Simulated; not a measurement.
## What is wrong with this input? (C)

Someone meant to compute C with r2SCAN, plane waves and PAW and wrote this input.

```yaml
crystal:
  lattice:
    - [1.22804797, -2.12706182, 0.0]
    - [1.22804797, 2.12706182, 0.0]
    - [0.0, 0.0, 7.17326776]
  atoms:
    - { symbol: C, position: [0.08337946, 0.91662054, 0.7531376] }
    - { symbol: C, position: [0.58337946, 0.41662054, 0.2468624] }
    - { symbol: C, position: [0.91662054, 0.08337946, 0.2468624] }
    - { symbol: C, position: [0.41662054, 0.58337946, 0.7531376] }
basis:
  ecutwfc: 500
kpoints:
  mp_grid: { grid: [18, 18, 6] }
hamiltonian:
  xc: r2scan
  hubbard: { sites: [{ species: Fe, l: d, u_eff: 4.0 }] }
scf:
  occupations: { method: gaussian, width: 0.1 }
output:
  forces: true
  stress: true
  eigenvalues: true
```

Command:

```bash
dft run input.yaml --threads 1 --pin off --max-ram 2560MiB --backend cpu --events-out ev --progress --plain --runs-dir out
```

From the log:

```text
Error: inconsistent input (hamiltonian.hubbard.sites[].species, crystal.atoms): hamiltonian.hubbard: Fe is not a species of this cell
```

Problem. Name the fault and the cure.

Solution. The fault is a Hubbard U on a species that isn't in the cell. The entry names no atom of the cell. The cure is the entry removed.

The change to the input:

```diff
 hamiltonian:
-  hubbard: { sites: [{ species: Fe, l: d, u_eff: 4.0 }] }
```

The mended run converges, with a pressure of -0.12 GPa, a largest force of 0.023 eV/Å, a gap on the mesh of 0.03 eV.

The mended run took 11 s on 1 thread of Intel(R) Xeon(R) 6975P-C (Granite Rapids) (shared host), peak memory 0.55 GiB.

This form isn't the element's structure at ambient conditions.